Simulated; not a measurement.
**TePdSe: what symmetry allows forces and stress to be**

```
CELL_PARAMETERS angstrom
4.00089 -0.05039 -0.05381
-2.04408 3.54044 0.00000
-0.06890 -0.03978 4.85847
ATOMIC_POSITIONS crystal
Te 0.00168 0.00084 0.73768
Pd 0.33776 0.66888 0.00409
Se 0.66056 0.33028 0.25823
```

Theory: DFT PBE, scalar-relativistic, plane waves, PAW.

Cutoff 420 eV; k points 12×12×8 on the computed 3-atom cell (Γ-centred); Gaussian smearing, width 0.10 eV; no spin polarisation.

This distorted cell has space group Cm, with 2 operations.

Task: Without a calculation: in which directions can each atom feel a force?

Result: A force must be left unchanged by every operation that keeps its atom in place, so it lies in the space that those operations leave fixed. Atoms that the group maps onto each other feel forces of one size.
| atom | site symmetry | operations at the site | equivalent to atom | allowed force (Cartesian) |
| --- | --- | --- | --- | --- |
| Te1 | m | 2 | 1 | in the plane normal to (-0.50, 0.87, 0.00) |
| Pd2 | m | 2 | 2 | in the plane normal to (-0.50, 0.87, 0.00) |
| Se3 | m | 2 | 3 | in the plane normal to (-0.50, 0.87, 0.00) |

That leaves 6 independent force components of 9, tied by 2 conditions that the forces sum to zero, so 4 remain. A relaxation in this cell that keeps the symmetry moves the atoms in these directions alone.

Task: And the stress tensor?

Result: It must be invariant under the point group, which leaves 4 independent components. Linear relations between components hold in this frame.

Task: Do the computed values obey this?

Result: Yes. Forces (eV/Å):
```
Te1 -0.024 -0.014 -0.410
Pd2 -0.127 -0.074  0.393
Se3  0.152  0.088  0.018
```

Stress (GPa, compression positive, xx yy zz yz xz xy): -0.40 -0.81 1.64 0.50 0.87 0.36. The program imposes the same operations on density, forces and stress, so this confirms the analysis and is no independent test of the calculation.

Timing: the PBE single point behind this (3 atoms in its input) took 1.8 min (wall time) on one thread (processor not recorded). Command: `dft run input.yaml --threads 1 --pin off --max-ram 1331MiB --backend cpu --events-out ev --progress --plain --runs-dir out`. The program was a development build.
